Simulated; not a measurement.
Nd2MgGe2, space group P4/mbm, a dry run that shows the plan

Computed with an electronic-structure code through its Python package.

Run as a notebook:

**Cell 1**
```python
import warnings

import dft
import numpy as np
```

**Cell 2**
```python
SETTINGS = {
    "smearing": "gaussian",
    "tolerance": 1e-09,
    "k_density": 3.4,
}
```

**Cell 3**
```python
warnings.simplefilter("ignore", dft.DeckWarning)

vectors = np.array([
    [7.46109222, 0.0, 0.0],
    [0.0, 7.46109222, 0.0],
    [0.0, 0.0, 4.38899765],
])
crystal = (
    dft.Lattice.of(vectors)
    .atom("Nd", [0.67899486, 0.17899486, 0.5])
    .atom("Nd", [0.32100514, 0.82100514, 0.5])
    .atom("Nd", [0.17899486, 0.32100514, 0.5])
    .atom("Nd", [0.82100514, 0.67899486, 0.5])
    .atom("Mg", [0.5, 0.5, 0.0])
    .atom("Mg", [0.0, 0.0, 0.0])
    .atom("Ge", [0.88011546, 0.38011546, 0.0])
    .atom("Ge", [0.11988454, 0.61988454, 0.0])
    .atom("Ge", [0.38011546, 0.11988454, 0.0])
    .atom("Ge", [0.61988454, 0.88011546, 0.0])
    .moments(Nd=2.1)
)
```

**Cell 4**
```python
crystal.resolved().sites[-1]
```
Output:
```text
Site(symbol='Ge', position=(0.61988454, 0.88011546, 0.0), moment=None, axis=None, held=None, saved=None)
```

**Cell 5**
```python
calculation = (
    crystal.calculation()
    .occupations(SETTINGS["smearing"])  # smearing steadies the SCF of a metal
    .scf(tolerance=SETTINGS["tolerance"], lower_state_search="standard")
    .accuracy("low")  # preset for grids and thresholds
    .pseudopotentials("paw", source="dft")
    .functional(dft.Functional.R2SCAN)
    .kpoints(density=SETTINGS["k_density"])
    .spin(dft.SpinTreatment.COLLINEAR)
)
session = calculation.session()
print("features:", ", ".join(session.active_features))
print("SCF threshold (eV):", session.dr2_threshold)
planned = session.plan(dry_run=True)
told = planned.describe()
for name in ("ecut_ev", "ecutrho_ev", "n_bands", "nominal_top_band", "n_pw_range", "fft_dense", "fft_smooth", "n_sym_ops", "cell_volume_ang3"):
    print(f"{name:18s} {told[name]}")
for notice in planned.prep()["deck_notices"]:
    print("resolved:", notice["kind"])
```
Output:
```text
features: LowAccuracy, FinerXcGrid, AnyPaw, Paw, Mgga, R2scan, FractionalOccupations, GaussianSmearing, CollinearSpin
SCF threshold (eV): 1e-09
ecut_ev            1230.0
ecutrho_ev         9840.0
n_bands            97
nominal_top_band   66
n_pw_range         [23877, 23989]
fft_dense          [125, 125, 72]
fft_smooth         [90, 90, 50]
n_sym_ops          16
cell_volume_ang3   244.32626961968893
resolved: cutoff_auto_derived
resolved: cutoff_auto_derived
resolved: low_ecutrho_ratio
resolved: n_bands_auto_derived
resolved: mixing_algorithm_auto_resolved
resolved: given_moment_on_shells
resolved: check_enabled
resolved: accuracy_tradeoffs
```

The structure comes from a database and needn't be a stable phase.

Time and hardware: the run behind this (10 atoms in its input) took 6.2 s (wall time) on one thread of Intel Xeon at 2.3 GHz. The host was shared, so the time is rough. The program was a development build.
